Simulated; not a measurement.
# Graphite under r²SCAN: testing the Fermi-Dirac smearing

How small must the Fermi-Dirac smearing width be for energy and pressure to settle? The geometry was relaxed under r²SCAN beforehand and stays fixed; 7 values are run, from 0.01 to 1.0 eV. Wanted are the values from which on the energy stays within 10 and 1 meV/atom, and the pressure within 0.5 GPa, of the narrowest run. Within the series other settings stay, but some runs also write fields, which adds to their time. Spin polarisation is left out.

Program: an electronic-structure code. Level of theory: DFT r²SCAN, plane waves with PAW, scalar-relativistic. These are calculated values, not measurements.

1 further run of the same task is left out (set aside as unsound or not needed).

**What is known from experiment.**

The room-temperature lattice constants, quoted from earlier experiment, are a = 2.462 Å and c = 6.707 Å [6]. X-ray diffraction on SP-1 graphite powder gives a layer spacing of 3.36 Å [8], within 0.01 Å of half that c. A static calculation should be compared with a shorter c: cooling to low temperature removes roughly 0.04 Å, and zero-point motion accounts for a further small expansion. The in-plane constant hardly changes on cooling.

The interlayer energy scatters widely, partly because its definition varies. Thermal desorption of polyaromatic hydrocarbons gives a binding energy of 52 ± 5 meV per carbon atom, which the source identifies with the interlayer cohesive energy; it derives a cleavage energy of 61 ± 5 meV/atom from this [7]. Earlier results quoted there are 43 ± 5 meV/atom from heats of wetting and 35 meV/atom from the radial deformation of multi-wall nanotubes [7]. All these routes are indirect.

Force microscopy at 22 °C in ambient air gives average cohesion energies of 0.328 ± 0.028 J/m² for normal separation and 0.361 ± 0.014 J/m² for shear; the source suggests that friction may slightly raise the shear value [4]. Earlier measurements on micrometre-sized square mesas, quoted there, gave 0.35 and 0.37 ± 0.01 J/m², while one on much smaller circular mesas was about a third lower [4]. Energies of 0.33 to 0.37 J/m² correspond to roughly 54 to 61 meV per surface atom. They belong beside a calculated cleavage energy, not the slightly smaller cost of removing one layer.

Inelastic x-ray scattering on a single crystallite of a natural flake, with a total resolution of 3 meV, places the E2g LO mode at 196.0 meV and the B2g out-of-plane optical mode at 107.6 meV, both near Γ [3]. The out-of-phase layer mode ZO′ lies at 13.6 and 23.3 meV at 0.16 and 0.4 of the way from Γ to M [3]. Extrapolation to Γ falls about 3 meV below the 15.7 meV quoted from neutron scattering, which the source regards as agreement [3]. The two finite-wavevector points make the more direct test of a calculated dispersion.

For the electronic structure, valence-band photoemission from HOPG shows features near 3.0 eV (2p-π), 6.0 eV (2p-σ+π), 8.0 eV (2p-σ) and 10.0 eV (2s-σ) [9]. These suit comparison with a cross-section-weighted density of states, not with band energies at a single k-point. The C 1s binding energy is 284.4 ± 0.05 eV [2]. Room-temperature absorption at the carbon K edge of HOPG has π* and σ* resonances around 285 and 292 eV [5]; the core hole pulls spectral weight to lower energy than in the ground-state density of empty states.

Ellipsometry on HOPG at 23 K and 543.5 nm gives n = 2.645 ± 0.030 and k = 0.964 ± 0.037 [1]. The source lists literature values from 2.15 to 2.73 for n and from 0.57 to 1.94 for k, so k in particular is poorly settled. These are effective isotropic constants, so neither should be equated with a calculated in-plane component.

Sources

[1] "Ellipsometry with polarisation analysis at cryogenic temperatures inside a vacuum chamber" (2013, arXiv:1307.5879)
[2] "Highly Boron-Doped Graphite and Diamond Synthesized From Adamantane and Ortho-Carborane under High Pressure" (2021, arXiv:2108.04709)
[3] "The phonon dispersion of graphite by inelastic x-ray scattering" (2007, arXiv:0705.2418)
[4] "Direct measurements of interfacial adhesion in 2D materials and van der Waals heterostructures in ambient air" (2020, doi:10.1038/s41467-020-19411-7)
[5] "Defect-induced magnetism in graphite through neutron irradiation" (2014, arXiv:1410.1308)
[6] "Defect topology and annihilation by cooperative cascading movement of atoms in highly neutron irradiated graphite" (2020, arXiv:2002.05975)
[7] "The interlayer cohesive energy of graphite from thermal desorption of polyaromatic hydrocarbons" (2003, arXiv:cond-mat/0308451)
[8] "Reversible Fluorination of Graphene: towards a Two-Dimensional Wide Bandgap Semiconductor" (2010, arXiv:1005.0113)
[9] "Chemical Modification of Graphene Oxide by Nitrogenation: An X-ray Absorption and Emission Spectroscopy Study" (2017, doi:10.1038/srep42235)

The runs below aren't set against these values.

**1. The starting structure**

The structure is hexagonal, space group P6_3/mmc (No. 194). The conventional cell has a = 2.456 Å, b = 2.456 Å, c = 7.011 Å, α = 90.00°, β = 90.00°, γ = 120.00°. C (site symmetry -6m2) is surrounded by 3 C at 1.42 Å.

As a file:

```xyz
4
Lattice="2.4559 0.0000 0.0000 -1.2280 2.1269 0.0000 0.0000 0.0000 7.0106" Properties=species:S:1:pos:R:3 pbc="T T T"
C     1.2280    2.1269    1.7527
C     0.0000    0.0000    5.2580
C     0.0000    1.4179    1.7527
C     1.2280    0.7090    5.2580
```

**2. Run at 0.01 eV**

The run at 0.01 eV.

input.yaml

```yaml
crystal:
  lattice:
    - [2.455913445, 0.0, 0.0]
    - [-1.2279567225, 2.1268834329, 0.0]
    - [0.0, 0.0, 7.0106290262]
  atoms:
    - { symbol: C, position: [1.0, 1.0, 0.25] }
    - { symbol: C, position: [0.0, 0.0, 0.75] }
    - { symbol: C, position: [0.3333333333, 0.6666666667, 0.25] }
    - { symbol: C, position: [0.6666666667, 0.3333333333, 0.75] }
hamiltonian:
  xc: r2scan
  pseudopotentials:
    kind: paw
    paw:
      C: "pseudopotentials/C.paw"
basis:
  ecutwfc: 500
  fft_grid_basis: typed
kpoints:
  mp_grid: { grid: [15, 15, 5], shift: [0, 0, 0] }
magnetization:
  spin_polarized: false
scf:
  occupations: { method: fermi_dirac, width: 0.01 }
  lower_state_search: "off"
output:
  stress: true
```

Run with:

```sh
dft run input.yaml --threads 2 --pin off --max-ram 5120MiB --backend cpu --events-out ev --progress --plain --runs-dir out
```

Log, shortened:

```text
Warning: RAYON_NUM_THREADS=2 ignored (pool sized by the plan → 2); use --threads N
[...]
Pseudopotentials: kind: paw
Pseudopotential: C, paw, valence charge 4, recommended cutoff 500 eV (meta_gga), <dir>
Functional definition: r2SCAN
[...]
Crystal: 4 atoms, lattice volume = 36.620 Å³
Basis set: ecut = 500 eV, 943 PW (Γ), exchange–correlation on 72×72×216 points (64 copies of the dense FFT grid, shifted against one another)
Bands: 12, of which v1, the nominal top of the filled ones, is band 8 counted from 1 (7 counted from 0)
Symmetry: 24 space group operations
Space group: P63/mmc (ITA 194), of the structure as read, at distance tolerance 3.3e-5 Å
k-points: 81 of 1125
[...]
SCF iter   1: F=-1006.667175 eV  HF=-1006.593999 eV  |F-HF|=7.32e-2  |Δ(HF+E_count)|=         —  Δρ=7.39e-3  dr2=5.60e-3  dr2_τ=8.25e-1  ethr=1.77e-3  ⟨swp⟩=6.2  Hψ=6129  notcnv=0
[...]
SCF iter   6: F=-1006.669975 eV  HF=-1006.669975 eV  |F-HF|=9.55e-9  |Δ(HF+E_count)|=   2.45e-7  Δρ=1.06e-5  dr2=2.30e-8  dr2_τ=1.46e-9  ethr=6.25e-10  ⟨swp⟩=5.0  Hψ=3673  notcnv=0
[...]
SCF converged after 6 iterations
Free energy (F): -1006.669975 eV
[...]
E sigma→0 (E₀):  -1006.669862 eV
Entropy (-TS):   -0.000225 eV (-0.056 meV/atom)
Fermi energy:    6.540992 eV
[...]
--- Stress (GPa, compression-positive) ---
       -0.006524      -0.000000       0.000000
       -0.000000      -0.006524       0.000000
        0.000000       0.000000       0.094627
  P = ⅓ Tr σ = 0.0272 GPa (0.272 kbar)
```

Wall time 2.1 s (2 threads of Intel Xeon Platinum 8375C at 2.90GHz (Ice Lake), shared host); peak memory 0.45 GiB.

**3. Run at 0.03 eV**

The run at 0.03 eV.

Changes to input.yaml since step 2:

```diff
@@ -24,3 +24,3 @@
 scf:
-  occupations: { method: fermi_dirac, width: 0.01 }
+  occupations: { method: fermi_dirac, width: 0.03 }
   lower_state_search: "off"
```

Run with:

```sh
dft run input.yaml --threads 2 --pin off --max-ram 5120MiB --backend cpu --events-out ev --progress --plain --runs-dir out
```

Log, shortened:

```text
Warning: RAYON_NUM_THREADS=2 ignored (pool sized by the plan → 2); use --threads N
[...]
Pseudopotentials: kind: paw
Pseudopotential: C, paw, valence charge 4, recommended cutoff 500 eV (meta_gga), <dir>
Functional definition: r2SCAN
[...]
Crystal: 4 atoms, lattice volume = 36.620 Å³
Basis set: ecut = 500 eV, 943 PW (Γ), exchange–correlation on 72×72×216 points (64 copies of the dense FFT grid, shifted against one another)
Bands: 12, of which v1, the nominal top of the filled ones, is band 8 counted from 1 (7 counted from 0)
Symmetry: 24 space group operations
Space group: P63/mmc (ITA 194), of the structure as read, at distance tolerance 3.3e-5 Å
k-points: 81 of 1125
[...]
SCF iter   1: F=-1006.667647 eV  HF=-1006.594469 eV  |F-HF|=7.32e-2  |Δ(HF+E_count)|=         —  Δρ=7.39e-3  dr2=5.59e-3  dr2_τ=8.25e-1  ethr=1.77e-3  ⟨swp⟩=6.4  Hψ=6071  notcnv=0
[...]
SCF iter   6: F=-1006.670454 eV  HF=-1006.670454 eV  |F-HF|=1.87e-9  |Δ(HF+E_count)|=   1.10e-8  Δρ=3.34e-6  dr2=1.80e-9  dr2_τ=1.16e-10  ethr=4.74e-10  ⟨swp⟩=2.8  Hψ=3776  notcnv=0
[...]
SCF converged after 6 iterations
Free energy (F): -1006.670454 eV
[...]
E sigma→0 (E₀):  -1006.670083 eV
Entropy (-TS):   -0.000742 eV (-0.186 meV/atom)
Fermi energy:    6.540998 eV
[...]
--- Stress (GPa, compression-positive) ---
       -0.008347      -0.000000       0.000000
       -0.000000      -0.008347       0.000000
        0.000000       0.000000       0.097035
  P = ⅓ Tr σ = 0.0268 GPa (0.268 kbar)
```

It took 2.1 s on 2 threads of Intel Xeon Platinum 8375C at 2.90GHz (Ice Lake), shared host; peak memory 0.45 GiB.

**4. Run at 0.1 eV**

The run at 0.1 eV.

Changes to input.yaml since step 3:

```diff
@@ -24,3 +24,3 @@
 scf:
-  occupations: { method: fermi_dirac, width: 0.03 }
+  occupations: { method: fermi_dirac, width: 0.1 }
   lower_state_search: "off"
@@ -28 +28,5 @@
   stress: true
+  write_density: true
+  write_potential: true
+  elf: true
+  volumetric_format: npy
```

Run with:

```sh
dft run input.yaml --threads 2 --pin off --max-ram 5120MiB --backend cpu --events-out ev --progress --plain --runs-dir out
```

Log, shortened:

```text
Warning: RAYON_NUM_THREADS=2 ignored (pool sized by the plan → 2); use --threads N
[...]
Pseudopotentials: kind: paw
Pseudopotential: C, paw, valence charge 4, recommended cutoff 500 eV (meta_gga), <dir>
Functional definition: r2SCAN
[...]
Crystal: 4 atoms, lattice volume = 36.620 Å³
Basis set: ecut = 500 eV, 943 PW (Γ), exchange–correlation on 72×72×216 points (64 copies of the dense FFT grid, shifted against one another)
Bands: 12, of which v1, the nominal top of the filled ones, is band 8 counted from 1 (7 counted from 0)
Symmetry: 24 space group operations
Space group: P63/mmc (ITA 194), of the structure as read, at distance tolerance 3.3e-5 Å
k-points: 81 of 1125
[...]
SCF iter   1: F=-1006.669612 eV  HF=-1006.596431 eV  |F-HF|=7.32e-2  |Δ(HF+E_count)|=         —  Δρ=7.39e-3  dr2=5.59e-3  dr2_τ=8.25e-1  ethr=1.77e-3  ⟨swp⟩=5.8  Hψ=5817  notcnv=0
[...]
SCF iter   7: F=-1006.672438 eV  HF=-1006.672438 eV  |F-HF|=2.39e-9  |Δ(HF+E_count)|=   6.32e-8  Δρ=1.19e-5  dr2=2.19e-8  dr2_τ=1.19e-9  ethr=6.25e-10  ⟨swp⟩=9.8  Hψ=7014  notcnv=0
[...]
SCF converged after 7 iterations
Free energy (F): -1006.672438 eV
[...]
E sigma→0 (E₀):  -1006.670830 eV
Entropy (-TS):   -0.003216 eV (-0.804 meV/atom)
Fermi energy:    6.543233 eV
[...]
--- Stress (GPa, compression-positive) ---
       -0.007875      -0.000000       0.000000
       -0.000000      -0.007875       0.000000
        0.000000       0.000000       0.109553
  P = ⅓ Tr σ = 0.0313 GPa (0.313 kbar)
--- Band table (eV; the first three rows and the last of 81) ---
  k-point 0: bands = ["-14.4030", "-14.1940", "-2.3331", "-0.7257", "3.3068", "3.3068", "3.3188", "3.3188", "10.5864", "15.2973", "15.2973", "15.3343"]
[...]
```

Wall time 2.9 s (2 threads of Intel Xeon Platinum 8375C at 2.90GHz (Ice Lake), shared host); peak memory 0.45 GiB.

**5. Run at 0.2 eV**

The run at 0.2 eV.

Changes to input.yaml since step 4:

```diff
@@ -24,3 +24,3 @@
 scf:
-  occupations: { method: fermi_dirac, width: 0.1 }
+  occupations: { method: fermi_dirac, width: 0.2 }
   lower_state_search: "off"
@@ -28,5 +28 @@
   stress: true
-  write_density: true
-  write_potential: true
-  elf: true
-  volumetric_format: npy
```

Run with:

```sh
dft run input.yaml --threads 2 --pin off --max-ram 5120MiB --backend cpu --events-out ev --progress --plain --runs-dir out
```

Log, shortened:

```text
Warning: RAYON_NUM_THREADS=2 ignored (pool sized by the plan → 2); use --threads N
[...]
Pseudopotentials: kind: paw
Pseudopotential: C, paw, valence charge 4, recommended cutoff 500 eV (meta_gga), <dir>
Functional definition: r2SCAN
[...]
Crystal: 4 atoms, lattice volume = 36.620 Å³
Basis set: ecut = 500 eV, 943 PW (Γ), exchange–correlation on 72×72×216 points (64 copies of the dense FFT grid, shifted against one another)
Bands: 12, of which v1, the nominal top of the filled ones, is band 8 counted from 1 (7 counted from 0)
Symmetry: 24 space group operations
Space group: P63/mmc (ITA 194), of the structure as read, at distance tolerance 3.3e-5 Å
k-points: 81 of 1125
[...]
SCF iter   1: F=-1006.673702 eV  HF=-1006.600524 eV  |F-HF|=7.32e-2  |Δ(HF+E_count)|=         —  Δρ=7.38e-3  dr2=5.58e-3  dr2_τ=8.25e-1  ethr=1.77e-3  ⟨swp⟩=5.3  Hψ=5726  notcnv=0
[...]
SCF iter   7: F=-1006.676528 eV  HF=-1006.676528 eV  |F-HF|=2.48e-9  |Δ(HF+E_count)|=   6.44e-8  Δρ=1.19e-5  dr2=2.21e-8  dr2_τ=1.21e-9  ethr=6.25e-10  ⟨swp⟩=4.8  Hψ=3403  notcnv=0
[...]
SCF converged after 7 iterations
Free energy (F): -1006.676528 eV
[...]
E sigma→0 (E₀):  -1006.671100 eV
Entropy (-TS):   -0.010855 eV (-2.714 meV/atom)
Fermi energy:    6.550757 eV
[...]
--- Stress (GPa, compression-positive) ---
        0.004084      -0.000000       0.000000
       -0.000000       0.004084       0.000000
        0.000000       0.000000       0.130128
  P = ⅓ Tr σ = 0.0461 GPa (0.461 kbar)
```

It took 2.3 s on 2 threads of Intel Xeon Platinum 8375C at 2.90GHz (Ice Lake), shared host; peak memory 0.45 GiB.

**6. Run at 0.3 eV**

The run at 0.3 eV.

Changes to input.yaml since step 5:

```diff
@@ -24,3 +24,3 @@
 scf:
-  occupations: { method: fermi_dirac, width: 0.2 }
+  occupations: { method: fermi_dirac, width: 0.3 }
   lower_state_search: "off"
```

Run with:

```sh
dft run input.yaml --threads 2 --pin off --max-ram 5120MiB --backend cpu --events-out ev --progress --plain --runs-dir out
```

Log, shortened:

```text
Warning: RAYON_NUM_THREADS=2 ignored (pool sized by the plan → 2); use --threads N
band count auto-derived: 13 (N_el = 16.0; filled up to band 8; 12 by the electrons, moments and atoms)
[...]
Pseudopotentials: kind: paw
Pseudopotential: C, paw, valence charge 4, recommended cutoff 500 eV (meta_gga), <dir>
Functional definition: r2SCAN
[...]
Crystal: 4 atoms, lattice volume = 36.620 Å³
Basis set: ecut = 500 eV, 943 PW (Γ), exchange–correlation on 72×72×216 points (64 copies of the dense FFT grid, shifted against one another)
Bands: 13, of which v1, the nominal top of the filled ones, is band 8 counted from 1 (7 counted from 0)
Symmetry: 24 space group operations
Space group: P63/mmc (ITA 194), of the structure as read, at distance tolerance 3.3e-5 Å
k-points: 81 of 1125
[...]
SCF iter   1: F=-1006.681736 eV  HF=-1006.608604 eV  |F-HF|=7.31e-2  |Δ(HF+E_count)|=         —  Δρ=7.37e-3  dr2=5.56e-3  dr2_τ=8.25e-1  ethr=1.77e-3  ⟨swp⟩=5.1  Hψ=5959  notcnv=0
[...]
SCF iter   7: F=-1006.684591 eV  HF=-1006.684591 eV  |F-HF|=2.95e-9  |Δ(HF+E_count)|=   7.04e-8  Δρ=1.17e-5  dr2=2.17e-8  dr2_τ=1.17e-9  ethr=6.25e-10  ⟨swp⟩=4.5  Hψ=3416  notcnv=0
[...]
SCF converged after 7 iterations
Free energy (F): -1006.684591 eV
[...]
E sigma→0 (E₀):  -1006.667464 eV
Entropy (-TS):   -0.034253 eV (-8.563 meV/atom)
Fermi energy:    6.545643 eV
[...]
--- Stress (GPa, compression-positive) ---
        0.079491      -0.000000       0.000000
       -0.000000       0.079491       0.000000
        0.000000       0.000000       0.130305
  P = ⅓ Tr σ = 0.0964 GPa (0.964 kbar)
```

Wall time 2.2 s (2 threads of Intel Xeon Platinum 8375C at 2.90GHz (Ice Lake), shared host); peak memory 0.45 GiB.

**7. Run at 0.6 eV**

The run at 0.6 eV.

Changes to input.yaml since step 6:

```diff
@@ -24,3 +24,3 @@
 scf:
-  occupations: { method: fermi_dirac, width: 0.3 }
+  occupations: { method: fermi_dirac, width: 0.6 }
   lower_state_search: "off"
@@ -28 +28,5 @@
   stress: true
+  write_density: true
+  write_potential: true
+  elf: true
+  volumetric_format: npy
```

Run with:

```sh
dft run input.yaml --threads 2 --pin off --max-ram 5120MiB --backend cpu --events-out ev --progress --plain --runs-dir out
```

Log, shortened:

```text
Warning: RAYON_NUM_THREADS=2 ignored (pool sized by the plan → 2); use --threads N
band count auto-derived: 14 (N_el = 16.0; filled up to band 8; 12 by the electrons, moments and atoms)
[...]
Pseudopotentials: kind: paw
Pseudopotential: C, paw, valence charge 4, recommended cutoff 500 eV (meta_gga), <dir>
Functional definition: r2SCAN
[...]
Crystal: 4 atoms, lattice volume = 36.620 Å³
Basis set: ecut = 500 eV, 943 PW (Γ), exchange–correlation on 72×72×216 points (64 copies of the dense FFT grid, shifted against one another)
Bands: 14, of which v1, the nominal top of the filled ones, is band 8 counted from 1 (7 counted from 0)
Symmetry: 24 space group operations
Space group: P63/mmc (ITA 194), of the structure as read, at distance tolerance 3.3e-5 Å
k-points: 81 of 1125
[...]
SCF iter   1: F=-1006.769106 eV  HF=-1006.696362 eV  |F-HF|=7.27e-2  |Δ(HF+E_count)|=         —  Δρ=7.22e-3  dr2=5.36e-3  dr2_τ=8.26e-1  ethr=1.77e-3  ⟨swp⟩=5.6  Hψ=6065  notcnv=0
[...]
SCF iter   6: F=-1006.772100 eV  HF=-1006.772100 eV  |F-HF|=6.92e-10  |Δ(HF+E_count)|=   8.62e-9  Δρ=1.83e-6  dr2=3.86e-10  dr2_τ=7.90e-11  ethr=1.89e-10  ⟨swp⟩=6.7  Hψ=7247  notcnv=0
[...]
SCF converged after 6 iterations
Free energy (F): -1006.772100 eV
[...]
E sigma→0 (E₀):  -1006.617136 eV
Entropy (-TS):   -0.309928 eV (-77.482 meV/atom)
Fermi energy:    6.493452 eV
[...]
--- Stress (GPa, compression-positive) ---
        0.980441      -0.000000       0.000000
       -0.000000       0.980441       0.000000
        0.000000       0.000000       0.054400
  P = ⅓ Tr σ = 0.6718 GPa (6.718 kbar)
--- Band table (eV; the first three rows and the last of 81) ---
  k-point 0: bands = ["-14.4045", "-14.1956", "-2.3337", "-0.7267", "3.3050", "3.3050", "3.3170", "3.3170", "10.5841", "15.2957", "15.2957", "15.3327", "15.3327", "16.5503"]
[...]
```

It took 3.1 s on 2 threads of Intel Xeon Platinum 8375C at 2.90GHz (Ice Lake), shared host; peak memory 0.47 GiB.

**8. Run at 1.0 eV**

The run at 1.0 eV.

Changes to input.yaml since step 7:

```diff
@@ -24,3 +24,3 @@
 scf:
-  occupations: { method: fermi_dirac, width: 0.6 }
+  occupations: { method: fermi_dirac, width: 1.0 }
   lower_state_search: "off"
@@ -28,5 +28 @@
   stress: true
-  write_density: true
-  write_potential: true
-  elf: true
-  volumetric_format: npy
```

Run with:

```sh
dft run input.yaml --threads 2 --pin off --max-ram 5120MiB --backend cpu --events-out ev --progress --plain --runs-dir out
```

Log, shortened:

```text
Warning: RAYON_NUM_THREADS=2 ignored (pool sized by the plan → 2); use --threads N
band count auto-derived: 16 (N_el = 16.0; filled up to band 8; 12 by the electrons, moments and atoms)
[...]
Pseudopotentials: kind: paw
Pseudopotential: C, paw, valence charge 4, recommended cutoff 500 eV (meta_gga), <dir>
Functional definition: r2SCAN
[...]
Crystal: 4 atoms, lattice volume = 36.620 Å³
Basis set: ecut = 500 eV, 943 PW (Γ), exchange–correlation on 72×72×216 points (64 copies of the dense FFT grid, shifted against one another)
Bands: 16, of which v1, the nominal top of the filled ones, is band 8 counted from 1 (7 counted from 0)
Symmetry: 24 space group operations
Space group: P63/mmc (ITA 194), of the structure as read, at distance tolerance 3.3e-5 Å
k-points: 81 of 1125
[...]
SCF iter   1: F=-1007.133986 eV  HF=-1007.062812 eV  |F-HF|=7.12e-2  |Δ(HF+E_count)|=         —  Δρ=6.59e-3  dr2=5.03e-3  dr2_τ=8.25e-1  ethr=1.77e-3  ⟨swp⟩=5.3  Hψ=6410  notcnv=0
[...]
SCF iter   6: F=-1007.137479 eV  HF=-1007.137479 eV  |F-HF|=4.82e-11  |Δ(HF+E_count)|=  2.96e-10  Δρ=1.17e-6  dr2=2.48e-10  dr2_τ=3.01e-11  ethr=5.35e-11  ⟨swp⟩=1.9  Hψ=3926  notcnv=0
[...]
SCF converged after 6 iterations
Free energy (F): -1007.137479 eV
[...]
E sigma→0 (E₀):  -1006.464332 eV
Entropy (-TS):   -1.346293 eV (-336.573 meV/atom)
Fermi energy:    6.516312 eV
[...]
--- Stress (GPa, compression-positive) ---
        3.907754      -0.000000       0.000000
       -0.000000       3.907754       0.000000
        0.000000       0.000000      -0.013782
  P = ⅓ Tr σ = 2.6006 GPa (26.006 kbar)
```

Wall time 2.3 s (2 threads of Intel Xeon Platinum 8375C at 2.90GHz (Ice Lake), shared host); peak memory 0.46 GiB.

**9. The series**

Differences are taken from the run at 0.01 eV.

| smearing (eV) | F (meV/atom) | E(σ → 0) (meV/atom) | P (GPa) | SCF cycles | CPU time |
| --- | --- | --- | --- | --- | --- |
| 0.01 | 0.00 | 0.00 | 0.03 | 6 | 4 s |
| 0.03 | -0.12 | -0.06 | 0.03 | 6 | 4 s |
| 0.1 | -0.62 | -0.24 | 0.03 | 7 | 5.4 s |
| 0.2 | -1.64 | -0.31 | 0.05 | 7 | 4.3 s |
| 0.3 | -3.65 | 0.60 | 0.10 | 7 | 4.2 s |
| 0.6 | -25.53 | 13.18 | 0.67 | 6 | 5.9 s |
| 1.0 | -116.88 | 51.38 | 2.60 | 6 | 4.3 s |

**10. Results**

| quantity | value |
| --- | --- |
| E(σ → 0) stays within 10 meV/atom of 0.01 eV | up to 0.3 eV |
| E(σ → 0) stays within 1 meV/atom | up to 0.3 eV |
| pressure stays within 0.5 GPa | up to 0.3 eV |
| pressure at 0.01 eV | 0.03 GPa |

At 1.0 eV the energy differs by +51.4 meV/atom and the pressure by +2.6 GPa. The free energy F moves by -116.9 meV/atom over the range, and the estimate for σ → 0 by +51.4. In theory F falls as the square of the width under this scheme, but here the ratio is not steady: the mesh at narrow widths, or a density of states that varies over the wide ones, can both cause that. The mesh (15×15×5) is fixed, so the narrowest widths carry a k-point error of their own. The cell taken over is 4 % larger than the measured one (8.82 Å³/atom, COD).
